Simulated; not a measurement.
**Energy ranking of BaS structures**

Computed with an electronic-structure code, DFT PBE, scalar-relativistic, plane waves, PAW. All cells share a 420 eV cutoff and Γ-centred k meshes spaced at most 0.3 Å⁻¹ (0.19 for metals, 2π included).

All energies are static (0 K, no zero-point motion). The comparison covers the computed candidates alone. No run is spin-polarised.

```csv
#,started from,space group,atoms,V (Å³/atom),ΔE (meV/atom),gap on mesh (eV)
1,database cell,Fm-3m (No. 225),2,33.2,0,2.23
2,nickel arsenide type,P6_3/mmc (No. 194),4,33.4,101,2.42
3,a random cell,P-6m2 (No. 187),2,32.8,137,2.04
4,"CrB type, changed",Cmcm (No. 63),4,31.2,139,2.09
5,"CuAu (L1_0) type, changed",Pm-3m (No. 221),2,28.3,210,1.57
6,zinc blende type,F-43m (No. 216),2,43.5,229,2.75
```

The lowest structure: Space group Fm-3m (No. 225), cubic, a = 6.429 Å. Ba has 6 S at 3.21 Å; S has 6 Ba at 3.21 Å. Its energy against the elements is -2.132 eV/atom. The zero of energy is the lowest elemental structures computed at the same level; no fitted shifts are applied.

```
Ba S
1.0
     0.00000    3.21426    3.21426
     3.21426    0.00000    3.21426
     3.21426    3.21426    0.00000
Ba S
1 1
Cartesian
  0.0000 0.0000 0.0000
  3.2143 3.2143 3.2143
```

The second: Space group P6_3/mmc (No. 194), hexagonal, a = 4.446 Å, c = 7.805 Å. Ba has 6 S at 3.22 Å; around S lie 6 Ba at 3.22 Å.

Problem. Which structure would take over first under pressure, if all were incompressible?

Solution. Number 5, Pm-3m (No. 221), has the least ΔE/ΔV: 210 meV/atom over 33.21 − 28.33 Å³/atom, about 6.9 GPa. This crude estimate ignores compression.

Run times: 14 of the runs behind this took 3.2 s to 1.8 min of wall time each (median 9.8 s), on 1 to 10 threads of various Arm Neoverse and Intel Xeon processors (where recorded). Some hosts were shared, so the times are rough. The program was a development build.
